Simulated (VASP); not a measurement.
# Si2N2O (Cmc2_1) in VASP: notebook, part 2 of 2

VASP 6.6.1.

## (3) Relaxation of cell and atoms, PBEsol

This run uses another cell than the first one, of 12.00 Å³/atom, 1.009 times its volume.

Contents of INCAR:

```
SYSTEM = Si2N2O
PREC     = Accurate       ! precision mode
ENCUT    = 600            ! plane-wave cutoff, eV
EDIFF    = 1E-6           ! SCF threshold, eV
ISMEAR   = 0              ! smearing method
SIGMA    = 0.02           ! smearing width, eV
LREAL    = .False.        ! projectors in reciprocal space
LASPH    = .True.         ! aspherical terms in the spheres
NELM     = 120            ! most SCF steps
ALGO     = Normal         ! electronic algorithm
ISIF     = 3              ! what is computed and relaxed
LWAVE    = .False.        ! write WAVECAR
LCHARG   = .False.        ! write CHGCAR
GGA      = PS             ! functional
IBRION   = 2              ! ionic algorithm
NSW      = 80             ! ionic steps
EDIFFG   = -0.005         ! ionic threshold
KPAR     = 4
```

Contents of KPOINTS:

```
Automatic mesh
0
Gamma
  7 7 6
  0 0 0
```

Contents of POSCAR:

```
Si2N2O                                  
1.0
    4.4637123707     -2.7610616974      0.0000000000
    4.4637123707      2.7610616974      0.0000000000
    0.0000000000      0.0000000000      4.8667355940
  Si              N               O             
     4     4     2
Direct
     0.0262169911775094    0.3274119183685074    0.2709996947200288
     0.9737830088224906    0.6725880816314925    0.7709996947200289
     0.3274119183685074    0.0262169911775094    0.7709996947200289
     0.6725880816314925    0.9737830088224906    0.2709996947200288
     0.0946662943725582    0.3425719771990156    0.6160139230931271
     0.9053337056274419    0.6574280228009843    0.1160139230931271
     0.3425719771990156    0.0946662943725582    0.1160139230931271
     0.6574280228009843    0.9053337056274419    0.6160139230931271
     0.7894066477914858    0.2105933522085141    0.2186937743736918
     0.2105933522085141    0.7894066477914858    0.7186937743736920
```

Potentials or basis: VASP PAW PBE potentials, release 64 (Si, N, O).

Started as:

```sh
$ cat potpaw_PBE.64/Si/POTCAR potpaw_PBE.64/N/POTCAR potpaw_PBE.64/O/POTCAR > POTCAR
$ mpirun -np 4 vasp_std > vasp.out
```

OUTCAR:

```text
SYSTEM = Si2N2O
   PREC = Accurate
   ENCUT = 600
   EDIFF = 1E-6
   ISMEAR = 0
   LREAL = .False.
   LASPH = .True.
   NELM = 120
   ISIF = 3
   GGA = PS
   IBRION = 2
   NSW = 80
   EDIFFG = -0.005

 ion  position               nearest neighbor table
   1  0.026  0.327  0.271-   9 1.63   5 1.73   6 1.73   7 1.73   3 2.95   3 2.95   2 2.97   2 2.97
                             4 3.05   4 3.05
   2  0.974  0.673  0.771-  10 1.63   6 1.73   5 1.73   8 1.73   4 2.95   4 2.95   1 2.97   1 2.97
                             3 3.05   3 3.05
   3  0.327  0.026  0.771-  10 1.63   7 1.73   8 1.73   5 1.73   1 2.95   1 2.95   4 2.97   4 2.97
                             2 3.05   2 3.05
   4  0.673  0.974  0.271-   9 1.63   8 1.73   7 1.73   6 1.73   2 2.95   2 2.95   3 2.97   3 2.97
                             1 3.05   1 3.05
   5  0.095  0.343  0.616-   1 1.73   2 1.73   3 1.73
   6  0.905  0.657  0.116-   2 1.73   1 1.73   4 1.73
   7  0.343  0.095  0.116-   3 1.73   4 1.73   1 1.73
   8  0.657  0.905  0.616-   4 1.73   3 1.73   2 1.73
   9  0.789  0.211  0.219-   1 1.63   4 1.63
  10  0.211  0.789  0.719-   2 1.63   3 1.63

  LATTYP: Found a base centered orthorhombic cell.
 ALAT       =     5.5221233948
 B/A-ratio  =     1.6166652034
 C/A-ratio  =     0.8813159805

  Lattice vectors:

[... 202 lines left out ...]

  FORCE on cell =-STRESS in cart. coord.  units (eV):
  Direction    XX          YY          ZZ          XY          YZ          ZX
  --------------------------------------------------------------------------------------
  -------------------------------------------------------------------------------------
  Total       -0.0087177     -0.0569141     -0.0324784      0.0000000      0.0000000      0.0000000
  in kB       -0.1164315     -0.7601341     -0.4337752      0.0000000      0.0000000      0.0000000
  external PRESSURE =      -0.4367803 kB  Pullay stress =       0.0000000 kB
[... 295 lines left out ...]
--------------------------------------- Ionic step        8  -------------------------------------------

 number of electron      48.0000001 magnetization

 Free energy of the ion-electron system (eV)
  ---------------------------------------------------
  ext. energy  EPLUGINS =         0.00000000
  ---------------------------------------------------
  free energy    TOTEN  =       -85.11038377 eV

  energy without entropy =      -85.11038377  energy(sigma->0) =      -85.11038377

 E-fermi :   3.9805     XC(G=0):  -9.9403

 val. band max:        3.8876256688   @ k =   0.0000   0.0000   0.0000
 cond. band min:       8.8269129038   @ k =   0.0000   0.0000   0.0000
 fundamental gap:      4.9392872350
 Fermi energy:         3.9804960362

 k-point     1 :       0.0000    0.0000    0.0000
  band No.  band energies     occupation
      1     -15.3943      2.00000
      2     -14.8887      2.00000
      3     -12.2820      2.00000
      4     -10.5555      2.00000
      5     -10.3783      2.00000
      6     -10.2991      2.00000
[... 781 lines left out ...]
     29      11.9074      0.00000
     30      12.2771      0.00000

 [... further k-points ...]
[... 5 lines left out ...]
  --------------------------------------------------------------------------------------
  -------------------------------------------------------------------------------------
  Total       -0.0222043      0.0088381     -0.0174817      0.0000000      0.0000000      0.0000000
  in kB       -0.2966139      0.1180634     -0.2335281      0.0000000      0.0000000      0.0000000
  external PRESSURE =      -0.1373595 kB  Pullay stress =       0.0000000 kB
[... 25 lines left out ...]
  FREE ENERGIE OF THE ION-ELECTRON SYSTEM (eV)
  ---------------------------------------------------
  free  energy   TOTEN  =       -85.1103837692 eV

  energy  without entropy=      -85.1103837692  energy(sigma->0) =      -85.11038377

 reached required accuracy - stopping structural energy minimisation
```

CONTCAR:

```text
Si2N2O
   1.00000000000000
     4.4645706414517816   -2.7598565096814909    0.0000000000000000
     4.4645706414517816    2.7598565096814909    0.0000000000000000
     0.0000000000000000    0.0000000000000000    4.8669828721730504
  Si              N               O
     4     4     2
Direct
     0.0260604783167670    0.3275072258990752    0.2710152116966925
     0.9739395216832329    0.6724927741009249    0.7710152116966926
     0.3275072258990752    0.0260604783167670    0.7710152116966926
     0.6724927741009249    0.9739395216832329    0.2710152116966925
     0.0946769391263338    0.3424890553361676    0.6159670330452961
     0.9053230608736662    0.6575109446638324    0.1159670330452960
     0.3424890553361676    0.0946769391263338    0.1159670330452960
     0.6575109446638324    0.9053230608736662    0.6159670330452961
     0.7891731649789019    0.2108268350210982    0.2187565205160339
     0.2108268350210982    0.7891731649789019    0.7187565205160340

  0.00000000E+00  0.00000000E+00  0.00000000E+00
  0.00000000E+00  0.00000000E+00  0.00000000E+00
  0.00000000E+00  0.00000000E+00  0.00000000E+00
  0.00000000E+00  0.00000000E+00  0.00000000E+00
  0.00000000E+00  0.00000000E+00  0.00000000E+00
  0.00000000E+00  0.00000000E+00  0.00000000E+00
  0.00000000E+00  0.00000000E+00  0.00000000E+00
  0.00000000E+00  0.00000000E+00  0.00000000E+00
  0.00000000E+00  0.00000000E+00  0.00000000E+00
  0.00000000E+00  0.00000000E+00  0.00000000E+00
```

It took 3.6 min on 4 MPI ranks of Intel Xeon Platinum 8488C (Sapphire Rapids), shared host; peak memory 0.4 GiB.

What came out:

| Item | Value |
| --- | --- |
| Free energy | -85.1104 eV |
| Relaxed volume | 11.99 Å³/atom |
| Relaxed cell | a = 5.249 Å, b = 5.249 Å, c = 4.867 Å, α = 90.00°, β = 90.00°, γ = 63.45° |
| Space group after relaxing (to 0.05 Å) | Cmc2_1 (No. 36) |
| Energy gained by relaxing | 0.0 meV/atom |
| Ionic steps | 8 |
| Pressure after relaxing | 0.0 GPa |
| Largest force after relaxing | 0.004 eV/Å |
| Band gap on the k mesh | 4.94 eV, direct |

Forces in eV/Å, atoms in the order of the input:
```
Si  -0.001  0.001 -0.002
Si   0.001 -0.001 -0.002
Si  -0.001 -0.001 -0.002
Si   0.001  0.001 -0.002
N   -0.001  0.000  0.001
N    0.001  0.000  0.001
N   -0.001  0.000  0.001
N    0.001  0.000  0.001
O    0.000  0.004  0.002
O    0.000 -0.004  0.002
```

Final structure:
```
Si N O
1.0
     4.46457   -2.75986    0.00000
     4.46457    2.75986    0.00000
     0.00000    0.00000    4.86698
Si N O
4 4 2
Direct
  0.02606 0.32751 0.27102
  0.97394 0.67249 0.77102
  0.32751 0.02606 0.77102
  0.67249 0.97394 0.27102
  0.09468 0.34249 0.61597
  0.90532 0.65751 0.11597
  0.34249 0.09468 0.11597
  0.65751 0.90532 0.61597
  0.78917 0.21083 0.21876
  0.21083 0.78917 0.71876
```

Levels at points of the mesh, in eV from the valence-band top:
| k point | band 21 | band 22 | band 23 | band 24 | band 25 | band 26 | band 27 | band 28 |
| --- | --- | --- | --- | --- | --- | --- | --- | --- |
| (0.00, 0.00, 0.00) | -1.70 | -1.07 | -0.86 | 0.00 | 4.94 | 6.32 | 6.38 | 7.17 |
| (0.00, 0.00, 0.50) | -1.46 | -1.46 | -0.23 | -0.23 | 5.70 | 5.70 | 6.27 | 6.27 |

Caveat: the PAW data sets were made with another functional, which shifts forces and pressure a little; an odd mesh through Γ misses points on the zone boundary, where band edges often lie.
